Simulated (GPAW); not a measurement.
Set up this calculation in GPAW 26.7.0, as an ASE script.

```yaml
Task: electron localisation function
Functional: PW91
Potentials_or_basis: PAW data sets generated in the run's folder for this functional
Cutoff: 600 eV
Basis: pw
k_mesh: 9 × 9 × 5
Occupations: fermi-dirac, width 0.05 eV
Spin: no spin polarisation
Maxiter: 150
```

The structure of TiS2 lies in POSCAR:

```
TiS2
1.0
    3.4120000000      0.0000000000      0.0000000000
   -1.7060000000      2.9548786777      0.0000000000
    0.0000000000      0.0000000000      5.6950000000
Ti S
1 2
Direct
    0.0000000000      0.0000000000      0.0000000000
    0.6666666667      0.3333333333      0.7500000000
    0.3333333333      0.6666666667      0.2500000000
```

One way to write it, as run:

run.py

```python
from ase.dft.bandgap import bandgap
from ase.io import read, write
from ase.units import Bohr, GPa
from gpaw import GPAW, PW, setup_paths
from gpaw.elf import elf_from_dft_calculation

setup_paths.insert(0, '.')

atoms = read('POSCAR')

calc = GPAW(mode=PW(600),
            xc='GGA_X_PW91+GGA_C_PW91',
            kpts={'size': (9, 9, 5), 'gamma': True},
            occupations={'name': 'fermi-dirac', 'width': 0.05},
            nbands=24,
            convergence={'density': 1e-05, 'energy': 1e-05},
            maxiter=150,
            txt='gpaw.txt')
atoms.calc = calc
energy = atoms.get_potential_energy()
forces = atoms.get_forces()
stress = atoms.get_stress()
calc.write('gs.gpw')
write('result.traj', atoms)
print(f'Energy: {energy:.6f} eV')
print('Forces (eV/A):')
print(forces.round(4))
print('Stress (GPa):', (stress / GPa).round(3))
print('Fermi level:', round(calc.get_fermi_level(), 4), 'eV')
print(f'Gap: {bandgap(calc)[0]:.4f} eV, direct: {bandgap(calc, direct=True)[0]:.4f} eV')

# fields on the real-space grid
write('density.cube', atoms, data=calc.get_pseudo_density() * Bohr**3)
write('potential.cube', atoms, data=calc.get_electrostatic_potential())
write('elf.cube', atoms, data=elf_from_dft_calculation(calc).data)
```

Potentials or basis: PAW data sets generated in the run's folder for this functional, pw.

The run is started by

```sh
$ gpaw-setup -f GGA_X_PW91+GGA_C_PW91 S Ti
$ OMP_NUM_THREADS=1 python run.py
```

It gave:

The pressure is 0.2 GPa, the largest force is 0.105 eV/Å and the band gap on the k mesh is none (metal or under the smearing width).

It took 30 s on 1 thread of AMD EPYC 7B13 (Zen 3) (shared host), peak memory 0.2 GiB.
